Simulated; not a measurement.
This run on BiO needs a look.

File input.yaml:

```yaml
crystal:
  lattice:
    - [1.9998985427, 1.154641962, 3.1223286876]
    - [-1.9998985427, 1.154641962, 3.1223286876]
    - [0.0, -2.309283924, 3.1223286876]
  atoms:
    - { symbol: Bi, position: [0.007272, 0.007272, 0.007272] }
    - { symbol: O, position: [0.267728, 0.267728, 0.267728] }
hamiltonian:
  xc: gga
  pseudopotentials: { kind: paw }
kpoints:
  mp_grid: { grid: [8, 8, 8] }
scf:
  occupations: { method: fermi_dirac, width: 0.05 }
  max_iter: 75
output:
  forces: true
  stress: true
  eigenvalues: true
relax:
  f_tol: 0.01
  max_steps: 40
  cell: { stress_tol: 0.05 }
```

Potentials or basis: built-in PAW.

Command:

```sh
$ dft run input.yaml --threads 2 --pin off --max-ram 5632MiB --backend cpu --events-out ev --progress --plain --runs-dir out
```

Output:

```text
Error: YAML parse error: error: line 10 column 7: hamiltonian.xc: unknown variant `gga`, expected one of `lda`, `lda-pw`, `pw92`, `pbe`, `pbesol`, `rpbe`, `revpbe`, `blyp`, `pbe0`, `revpbe0`, `b3lyp`, `b3lyp5`, `hse06`, `wpbeh`, `hiss`, `lc_wpbe`, `cam_b3lyp`, `hf`, `r2scan`, `r2scanh`, `r2scan0`, `r2scan50`
  --> <input>:10:7
   |
 8 |     - { symbol: O, position: [0.267728, 0.267728, 0.267728] }
 9 | hamiltonian:
10 |   xc: gga
   |       ^ hamiltonian.xc: unknown variant `gga`, expected one of `lda`, `lda-pw`, `pw92`, `pbe`, `pbesol`, `rpbe`, `revpbe`, `blyp`, `pbe0`, `revpbe0`, `b3lyp`, `b3lyp5`, `hse06`, `wpbeh`, `hiss`, `lc_wpbe`, `cam_b3lyp`, `hf`, `r2scan`, `r2scanh`, `r2scan0`, `r2scan50`
11 |   pseudopotentials: { kind: paw }
12 | kpoints:
   |
```

**Question.** Diagnose the run.

**Answer.** The input was rejected before any iteration. The input holds a flaw that was put in on purpose: an unknown functional (hamiltonian.xc = gga).

A sound run on the same cell differs in these lines of the main input:
```diff
@@ -10 +10 @@
-  xc: gga
+  xc: pbe
@@ -16 +15,0 @@
-  max_iter: 75
```
